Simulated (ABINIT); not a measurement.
# MgO2 (Pa-3) in ABINIT: equation of state with PBEsol

Aim: the equation of state of MgO2 with PBEsol.

All numbers are computed with ABINIT 10.8.3 (patched build); they aren't measurements. Logs are shortened: lines on timing, memory, paths and dates and some standing lists are left out, and cuts for length are marked. The log counts tension as positive stress, the text compression.

## Step 1: The structure

Symmetry: Pa-3, No. 205, cubic system. Conventional cell: a = 4.829 Å, b = 4.829 Å, c = 4.829 Å, α = 90.00°, β = 90.00°, γ = 90.00°. Mg (site symmetry -3) is surrounded by 6 O at 2.07 Å. Around O (site symmetry 3) lie 1 O at 1.50 Å.

The cell is a database's computed one.

## Step 2: Equation of state, PBEsol

run.abi reads:

```
ndtset 7
getwfk -1
scalecart1 3*0.9795861087
scalecart2 3*0.9864848297
scalecart3 3*0.9932883884
scalecart4 3*1.0000000000
scalecart5 3*1.0066227096
scalecart6 3*1.0131594038
scalecart7 3*1.0196128224

pp_dirpath "./"
pseudos "Mg.GGA_PBE-JTH.xml, O.GGA_PBE-JTH.xml"

acell 3*1.0 Angstrom
rprim
     4.8286124700     0.0000000000     0.0000000000
     0.0000000000     4.8286124700     0.0000000000
     0.0000000000     0.0000000000     4.8286124700
ntypat 2
znucl 12 8
natom 12
typat 1 1 1 1 2 2 2 2 2 2 2 2
xred
     0.0000000000     0.0000000000     0.0000000000
     0.5000000000     0.0000000000     0.5000000000
     0.5000000000     0.5000000000     0.0000000000
     0.0000000000     0.5000000000     0.5000000000
     0.5894244400     0.9105755600     0.0894244400
     0.9105755600     0.0894244400     0.5894244400
     0.0894244400     0.5894244400     0.9105755600
     0.4105755600     0.4105755600     0.4105755600
     0.5894244400     0.5894244400     0.5894244400
     0.9105755600     0.4105755600     0.0894244400
     0.0894244400     0.9105755600     0.4105755600
     0.4105755600     0.0894244400     0.9105755600

ecut 625.861884 eV
pawecutdg 45.0
pawxcdev 0
pawovlp 30

kptopt 1
ngkpt 3 3 3
nshiftk 1
shiftk 0.0 0.0 0.0

ixc -116133

nband 53
occopt 3
tsmear 0.05 eV

nstep 100
tolvrs 1.0e-9

iomode 3
prtwf 1
prtden 0
prteig 0
prtebands 0
prtvol 2
```

Potentials or basis: JTH PAW PBE v2.0.

On the command line:

```
$ abinit run.abi > log 2>&1
```

run.abo:

```text
.Version 10.8.3 of ABINIT
 DATASET    1 : space group Pa -3 (#205); Bravais cP (primitive cubic)
================================================================================
 Values of the parameters that define the memory need for DATASET  1.
     intxc =       0    ionmov =       0      iscf =      17    lmnmax =       8
     lnmax =       4     mgfft =      40  mpssoang =       2    mqgrid =    3001
     natom =      12  nloc_mem =       2    nspden =       1   nspinor =       1
    nsppol =       1      nsym =      24    n1xccc =       1    ntypat =       2
    occopt =       3   xclevel =       2
       mpw =        3764          nfft =       64000          nkpt =           4
 PAW method is used; the additional fine FFT grid is defined by:
   mgfftf=        54    nfftf =    157464
================================================================================
================================================================================
[... 71 lines left out ...]
 DATASET    7 : space group Pa -3 (#205); Bravais cP (primitive cubic)
================================================================================
 Values of the parameters that define the memory need for DATASET  7.
     intxc =       0    ionmov =       0      iscf =      17    lmnmax =       8
     lnmax =       4     mgfft =      45  mpssoang =       2    mqgrid =    3001
     natom =      12  nloc_mem =       2    nspden =       1   nspinor =       1
    nsppol =       1      nsym =      24    n1xccc =       1    ntypat =       2
    occopt =       3   xclevel =       2
       mpw =        4254          nfft =       91125          nkpt =           4
 PAW method is used; the additional fine FFT grid is defined by:
   mgfftf=        60    nfftf =    216000
================================================================================
================================================================================

--------------------------------------------------------------------------------
------------- Echo of variables that govern the present computation ------------
--------------------------------------------------------------------------------
 -outvars: echo values of preprocessed input variables --------
            acell      1.8897261259E+00  1.8897261259E+00  1.8897261259E+00 Bohr
              amu      2.43050000E+01  1.59994000E+01
             ecut      2.30000000E+01 Hartree
           getwfk          -1
              ixc     -116133
           jdtset        1    2    3    4    5    6    7
         kptrlatt        3    0    0      0    3    0      0    0    3
          kptrlen1     2.68154501E+01
          kptrlen2     2.70042976E+01
          kptrlen3     2.71905400E+01
          kptrlen4     2.73742654E+01
[... 303 lines left out ...]

================================================================================

--- !BeginCycle
iteration_state: {dtset: 1, }
solver: {iscf: 17, nstep: 100, nline: 4, wfoptalg: 10, }
tolerances: {tolvrs: 1.00E-09, }
...
[... 344 lines left out ...]
 getcut: wavevector=  0.0000  0.0000  0.0000  ngfft=  60  60  60
         ecut(hartree)=     45.000   => boxcut(ratio)=   2.20733

 getcut : COMMENT -
  Note that boxcut > 2.2 ; recall that boxcut=Gcut(box)/Gcut(sphere) = 2
  is sufficient for exact treatment of convolution.
  Such a large boxcut is a waste : you could raise ecut
  e.g. ecut=   54.813685 Hartrees makes boxcut=2

--------------------------------------------------------------------------------

-inwffil : will read wavefunctions from disk file runo_DS1_WFK.nc

================================================================================
[... 2085 lines left out ...]
-Cartesian components of stress tensor (GPa)         [Pressure= -7.4026E+00 GPa]
- sigma(1 1)=  7.40256765E+00  sigma(3 2)=  0.00000000E+00
- sigma(2 2)=  7.40256765E+00  sigma(3 1)=  0.00000000E+00
- sigma(3 3)=  7.40256765E+00  sigma(2 1)=  0.00000000E+00

== END DATASET(S) ==============================================================
================================================================================

 -outvars: echo values of variables after computation  --------
            acell      1.8897261259E+00  1.8897261259E+00  1.8897261259E+00 Bohr
           etotal1    -3.8265980052E+02
           etotal2    -3.8266455611E+02
           etotal3    -3.8266745098E+02
           etotal4    -3.8266859392E+02
           etotal5    -3.8266816990E+02
           etotal6    -3.8266632824E+02
           etotal7    -3.8266321451E+02
            fcart1    -0.0000000000E+00 -4.5175090520E-21  2.2587545260E-21
                      -0.0000000000E+00 -4.5175090520E-21  2.2587545260E-21
                      -0.0000000000E+00 -4.5175090520E-21  2.2587545260E-21
                      -0.0000000000E+00 -4.5175090520E-21  2.2587545260E-21
                       2.0215890068E-04 -2.0215890068E-04  2.0215890068E-04
                      -2.0215890068E-04  2.0215890068E-04  2.0215890068E-04
                       2.0215890068E-04  2.0215890068E-04 -2.0215890068E-04
                      -2.0215890068E-04 -2.0215890068E-04 -2.0215890068E-04
                       2.0215890068E-04  2.0215890068E-04  2.0215890068E-04
                      -2.0215890068E-04 -2.0215890068E-04  2.0215890068E-04
[... 178 lines left out ...]
                       4.4546759877E+00  2.0085989221E+00  4.3747814358E-01
                       4.3747814358E-01  4.4546759877E+00  2.0085989221E+00
                       2.0085989221E+00  4.3747814358E-01  4.4546759877E+00
           xangst7     0.0000000000E+00  0.0000000000E+00  0.0000000000E+00
                       2.4616575944E+00  0.0000000000E+00  2.4616575944E+00
                       2.4616575944E+00  2.4616575944E+00  0.0000000000E+00
                       0.0000000000E+00  2.4616575944E+00  2.4616575944E+00
                       2.9019222981E+00  4.4830504851E+00  4.4026470370E-01
                       4.4830504851E+00  4.4026470370E-01  2.9019222981E+00
                       4.4026470370E-01  2.9019222981E+00  4.4830504851E+00
                       2.0213928907E+00  2.0213928907E+00  2.0213928907E+00
                       2.9019222981E+00  2.9019222981E+00  2.9019222981E+00
                       4.4830504851E+00  2.0213928907E+00  4.4026470370E-01
                       4.4026470370E-01  4.4830504851E+00  2.0213928907E+00
                       2.0213928907E+00  4.4026470370E-01  4.4830504851E+00
             xred      0.0000000000E+00  0.0000000000E+00  0.0000000000E+00
                       5.0000000000E-01  0.0000000000E+00  5.0000000000E-01
                       5.0000000000E-01  5.0000000000E-01  0.0000000000E+00
                       0.0000000000E+00  5.0000000000E-01  5.0000000000E-01
                       5.8942444000E-01  9.1057556000E-01  8.9424440000E-02
                       9.1057556000E-01  8.9424440000E-02  5.8942444000E-01
                       8.9424440000E-02  5.8942444000E-01  9.1057556000E-01
                       4.1057556000E-01  4.1057556000E-01  4.1057556000E-01
                       5.8942444000E-01  5.8942444000E-01  5.8942444000E-01
                       9.1057556000E-01  4.1057556000E-01  8.9424440000E-02
                       8.9424440000E-02  9.1057556000E-01  4.1057556000E-01
                       4.1057556000E-01  8.9424440000E-02  9.1057556000E-01
 Calculation completed.
```

It took 3.3 min on 1 thread of AMD EPYC 9R45 (Zen 5), shared host; peak memory 0.22 GiB.

Results:

* Equilibrium volume: 9.42 Å³/atom
* Bulk modulus at fixed shape and positions: 149 GPa
* Pressure derivative of the bulk modulus: 3.9 (rough: it moves with the points fitted)

Energy against volume, from the lowest point:
| volume (Å³/atom) | energy (meV/atom) |
| --- | --- |
| 8.819 | 19.94 |
| 9.007 | 9.16 |
| 9.194 | 2.59 |
| 9.382 | 0.00 |
| 9.569 | 0.96 |
| 9.757 | 5.14 |
| 9.945 | 12.20 |

Caveat: the k mesh is coarse (spacing up to 0.43 Å⁻¹), so the values aren't converged; pressures at fixed basis lie under the slope of the energies; the cell was scaled at fixed shape and fractional positions, which overstates the stiffness of a crystal with free parameters, most of all of layers and chains; the PAW data sets were made with another functional, which shifts forces and pressure a little; the atomic spheres overlap.
